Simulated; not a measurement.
A plane-wave DFT run (scalar-relativistic PAW potentials unless the input names others): input and command.

```yaml
crystal:
  lattice:
    - [3.97506, 0.0, 0.0]
    - [0.0, 3.97506, 0.0]
    - [0.0, 0.0, 3.97506]
  atoms:
    - { symbol: Rb, position: [0.5, 0.5, 0.5] }
    - { symbol: Au, position: [0.0, 0.0, 0.0] }
basis:
  ecutwfc: "120 eV"
kpoints:
  mp_grid: { grid: [8, 8, 8] }
hamiltonian:
  xc: r2scan
scf:
  occupations: { method: gaussian, width: 0.05 }
  max_iter: 75
output:
  forces: true
  eigenvalues: true
  stress: true
```

```bash
dft run input.yaml --threads 1 --pin off --max-ram 1228MiB --backend cpu --events-out ev --progress --plain --runs-dir out
```

Abridged log:
```
Pseudopotentials: kind: paw
Pseudopotential: Rb, paw, valence charge 9, recommended cutoff 500 eV (meta_gga)
Pseudopotential: Au, paw, valence charge 19, recommended cutoff 500 eV (meta_gga)
Functional definition: r2SCAN
Crystal: 2 atoms, lattice volume = 62.810 Å³
Basis set: ecut = 120 eV, 179 PW (Γ), exchange–correlation on 60×60×60 points (64 copies of the dense FFT grid, shifted against one another)
Bands: 18, of which v1, the nominal top of the filled ones, is band 14 counted from 1 (13 counted from 0)
Symmetry: 48 space group operations
Space group: Pm-3m (ITA 221), of the structure as read, at distance tolerance 4.0e-5 Å
k-points: 35 of 512
Initial density: superposition of atomic densities (neutral atoms: chi_scale 0, normalization atom), corrected by the library's trained network
Initial wavefunctions: pseudopotential atomic-orbital guess
Functional: x = r2scan, c = r2scan; τ floored in thin density (d = 2e-4 eV/Å³)
SCF iter   1: F=—  HF=-16349.466962 eV  |F-HF|=—  |Δ(HF+E_count)|=         —  Δρ=4.20e-1  dr2=1.23e2  dr2_τ=1.40e1  ethr=1.77e-3  ⟨swp⟩=5.8  Hψ=2966  notcnv=0
SCF iter   2: F=—  HF=-16307.346574 eV  |F-HF|=—  |Δ(HF+E_count)|=    4.21e1  Δρ=1.26e-1  dr2=9.82e0  dr2_τ=4.38e0  ethr=1.77e-3  ⟨swp⟩=3.3  Hψ=1898  notcnv=0
SCF iter   3: F=—  HF=-16304.695323 eV  |F-HF|=—  |Δ(HF+E_count)|=    2.65e0  Δρ=3.89e-2  dr2=1.03e0  dr2_τ=9.77e-2  ethr=1.77e-3  ⟨swp⟩=3.0  Hψ=1658  notcnv=0
SCF iter   4: F=—  HF=-16304.481317 eV  |F-HF|=—  |Δ(HF+E_count)|=   2.14e-1  Δρ=1.24e-2  dr2=1.06e-1  dr2_τ=5.22e-3  ethr=1.77e-3  ⟨swp⟩=2.0  Hψ=1228  notcnv=0
SCF iter   5: F=—  HF=-16304.449449 eV  |F-HF|=—  |Δ(HF+E_count)|=   3.19e-2  Δρ=1.43e-3  dr2=2.80e-3  dr2_τ=9.80e-5  ethr=3.79e-4  ⟨swp⟩=2.0  Hψ=1026  notcnv=0
SCF iter   6: F=—  HF=-16304.448373 eV  |F-HF|=—  |Δ(HF+E_count)|=   1.08e-3  Δρ=4.45e-4  dr2=2.89e-4  dr2_τ=1.06e-5  ethr=9.98e-6  ⟨swp⟩=2.1  Hψ=933  notcnv=0
SCF iter   7: F=—  HF=-16304.448254 eV  |F-HF|=—  |Δ(HF+E_count)|=   1.19e-4  Δρ=1.05e-4  dr2=1.53e-5  dr2_τ=6.60e-7  ethr=1.03e-6  ⟨swp⟩=2.0  Hψ=839  notcnv=0
SCF iter   8: F=—  HF=-16304.448247 eV  |F-HF|=—  |Δ(HF+E_count)|=   7.11e-6  Δρ=1.72e-5  dr2=4.01e-7  dr2_τ=1.59e-8  ethr=5.47e-8  ⟨swp⟩=2.0  Hψ=839  notcnv=0
SCF iter   9: F=-16304.448246 eV  HF=-16304.448246 eV  |F-HF|=1.57e-8  |Δ(HF+E_count)|=   1.65e-7  Δρ=3.77e-6  dr2=1.98e-8  dr2_τ=7.83e-10  ethr=3.57e-10  ⟨swp⟩=5.0  Hψ=2610  notcnv=0
SCF 1 converged in 9 iterations: F = -16304.448246 eV  dr2 = 1.98e-8
SCF converged after 9 iterations
Free energy (F): -16304.448246 eV
Harris-Foulkes:  -16304.448246 eV  (|F-HF|=1.57e-8)
Internal energy: -16304.448246 eV  (E = F + TS)
E sigma→0 (E₀):  -16304.448246 eV
Fermi energy:    9.687652 eV
--- Forces (eV/Å), atoms counted from 1 ---
  atom   1  Rb     0.00000000     0.00000000     0.00000000
  atom   2  Au     0.00000000     0.00000000     0.00000000
--- Stress (GPa, compression-positive) ---
       -1.988430       0.000000       0.000000
        0.000000      -1.988430       0.000000
        0.000000       0.000000      -1.988430
  P = ⅓ Tr σ = -1.9884 GPa (-19.884 kbar)
```

**Question.** Find the fault.

**Answer.** The fault is a cutoff far too low (basis.ecutwfc: 500 → "120 eV", the first being the value of the sound run). Setting it back cures it. The log, from which this was withheld above, says: «Warning: basis.ecutwfc = 120 eV is below the records' recommended 500 eV, and the density's cutoff is lower with it unless basis.ecutrho_ratio is high enough to keep the records' density cutoff: compare with a run at a higher cutoff» The run converged all the same, with an energy at zero smearing 68.8 eV/atom above the reference's, pressure -1.99 GPa, largest force 0.000 eV/Å, gap on the mesh 0.45 eV, so convergence alone doesn't show that an input is right. A reference run from the same start on usual settings converged with pressure 1.83 GPa, largest force 0.000 eV/Å, gap on the mesh 0.29 eV.

It took 2.5 s on 1 thread of Arm Neoverse N1, with other jobs on the host, peak memory 0.24 GiB.